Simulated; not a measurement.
Relax this structure to zero stress and force, keeping its symmetry:

```cif
data_structure
_symmetry_space_group_name_H-M 'P3m1'
_symmetry_Int_Tables_number 156
_cell_length_a 4.2694
_cell_length_b 4.2694
_cell_length_c 6.9166
_cell_angle_alpha 90.000
_cell_angle_beta 90.000
_cell_angle_gamma 120.000
_cell_volume 109.18
loop_
_atom_site_label
_atom_site_type_symbol
_atom_site_symmetry_multiplicity
_atom_site_Wyckoff_symbol
_atom_site_fract_x
_atom_site_fract_y
_atom_site_fract_z
_atom_site_occupancy
Mn1 Mn 1 a 0.00000 0.00000 0.99627 1
Cd1 Cd 1 b 0.33333 0.66667 0.50280 1
Se1 Se 1 b 0.33333 0.66667 0.88750 1
Se2 Se 1 a 0.00000 0.00000 0.36343 1
```

Level of theory: DFT r2SCAN, scalar-relativistic, plane waves, PAW.

Cutoff 500 eV; k points 9×9×4 on the computed 4-atom cell (Γ-centred); Gaussian smearing, width 0.02 eV; collinear spin from starting moments 4.81 0 0 0 μB.

Question: What does it relax to?

Answer: The volume drops by 0.06 Å³/atom to 27.24 Å³/atom, and the energy changes by under 0.1 meV/atom. The cell ends with a moment of 5.00 μB (only this magnetic start was tried). Final structure:
```
Mn Cd Se
1.0
     4.26474    0.00000    0.00000
    -2.13237    3.69337    0.00000
     0.00000    0.00000    6.91750
Mn Cd Se
1 1 2
Direct
  0.66667 0.33333 0.99640
  0.00000 0.00000 0.50279
  0.00000 0.00000 0.88671
  0.66667 0.33333 0.36410
```

Course of the relaxation (steps run on the plane waves of an earlier cell, and the basis is chosen afresh near the end, so energy and pressure can step there; trial steps that raised the energy were taken back; energies are free energies):

```
step E − E_final (meV/atom) largest force component (eV/Å) P (GPa) V (Å³/atom)
   1                     0.1                           0.052    -0.12        27.30
   2                     0.0                           0.032     0.08        27.21
   3                     0.0                           0.002     0.00        27.24
   4                     0.0                           0.002     0.00        27.24
```

The state reached may not be the lowest one. The cell holds one magnetic atom, so it can only be ferromagnetic; an antiferromagnetic order may lie lower.

Run time: the r2SCAN cell relaxation behind this (4 atoms in its input) took 7.7 min of wall time on one thread (processor not recorded). The program was a development build.
